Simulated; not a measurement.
## How the functional moves the response of MgRh (Pm-3m) (PBEsol, r²SCAN)

```
Mg Rh
1.0
     3.08341    0.00000    0.00000
     0.00000    3.08341    0.00000
     0.00000    0.00000    3.08341
Mg Rh
1 1
Cartesian
  0.0000 0.0000 0.0000
  1.5417 1.5417 1.5417
```

This cell (14.66 Å³ an atom) was relaxed by PAW under PBEsol, and each functional gets its own cell relaxed so. Quantity: harmonic phonons by finite displacements (negative means unstable), on a 2×2×2 q mesh.

Runs: (1) PBEsol, all-electron LAPW, scalar-relativistic; k mesh 12×12×12, Fermi-Dirac smearing of 0.100 eV, basis error target 1 meV/atom. (2) r²SCAN, all-electron LAPW, scalar-relativistic; k mesh 10×10×10, Fermi-Dirac smearing of 0.050 eV, basis error target 1 meV/atom.

Under PBEsol: highest mode = 331 cm⁻¹, lowest at X = 139 cm⁻¹, lowest at M = 72.2 cm⁻¹, lowest at R = 139 cm⁻¹, highest at Γ = 286 cm⁻¹.

Q: Which way does r²SCAN move the volume, and by how much?

A: a = 3.091 Å, 14.77 Å³ an atom: 0.7 % larger.

Q: What does r²SCAN give for these quantities?

A: 

| quantity | PBEsol | r²SCAN | change |
| --- | --- | --- | --- |
| highest mode | 331 cm⁻¹ | 328 cm⁻¹ | under 1 % |
| lowest at X | 139 cm⁻¹ | 137 cm⁻¹ | -1 % |
| lowest at M | 72.2 cm⁻¹ | 79.5 cm⁻¹ | +10 % |
| lowest at R | 139 cm⁻¹ | 144 cm⁻¹ | +4 % |
| highest at Γ | 286 cm⁻¹ | 284 cm⁻¹ | under 1 % |

Keep in mind: responses of metals move with mesh and smearing.

Wall time of the runs, where recorded: r2SCAN phonon run, 7.1 min on 2 threads of Arm Neoverse V2; PBEsol phonon run, 29 min on one thread of Arm Neoverse V1. Launch command of the longer: `dft run input.yaml --threads 1 --pin off --max-ram 3072MiB --backend cpu --events-out ev --progress --plain --runs-dir out`. Each time covers all that its run computed. The hosts were shared, and the program was a development build.
